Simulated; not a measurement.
TePb:

```
Pb Te
1.0
     0.00000    3.23100    3.23100
     3.23100    0.00000    3.23100
     3.23100    3.23100    0.00000
Pb Te
1 1
Cartesian
  0.0000 0.0000 0.0000
  3.2310 3.2310 3.2310
```

| Item | Value |
| --- | --- |
| Program | unnamed code |
| Task | relaxation of cell and atoms |
| Functional | HF |
| Potentials or basis | built-in PAW |
| Cutoff | 420 eV (not typed: the program's choice for these potentials) |
| k mesh | 4 × 4 × 4 |
| Occupations | fermi-dirac, width 0.05 eV |
| Spin | no spin polarisation |

At the start: volume 33.73 Å³/atom.

How do energy, volume and symmetry change on relaxing?

It ends after 5 steps and the volume is 39.25 Å³/atom (+16.4 %); space group Fm-3m (No. 225, to 0.05 Å).

The path:
```csv
step,energy change (eV),largest force (eV/Å),volume (Å³)
1,0.0000,0.0000,67.46
2,-0.2135,0.0000,77.81
3,-0.2139,0.0000,78.34
4,-0.2139,0.0000,78.49
5,-0.2175,0.0000,78.49
```

Final structure:
```
Pb Te
1.0
     0.00000    3.39836    3.39836
     3.39836    0.00000    3.39836
     3.39836    3.39836    0.00000
Pb Te
1 1
Direct
  0.00000 0.00000 0.00000
  0.50000 0.50000 0.50000
```

Caveat: the k mesh is coarse (spacing up to 0.42 Å⁻¹), so the values aren't converged, least of all with exact exchange; the volume moved by over 15 %; the plane-wave basis is chosen anew once the cell has moved, so the energies of steps on either side of that aren't comparable; the volume moved by +16 % from the deposited cell, more than functionals usually miss; the PAW data sets come from PBE, with cores solved anew for the run's functional, which leaves a small shift of forces and pressure.

Timing: the HF cell relaxation behind this (2 atoms in its input) needed 62 s of wall time on 2 threads of Arm Neoverse V2, with a peak memory of 0.97 GiB. Command: `dft run input.yaml --threads 2 --pin off --max-ram 5632MiB --backend cpu --events-out ev --progress --plain --runs-dir out`. The host was shared, and the program was a development build.
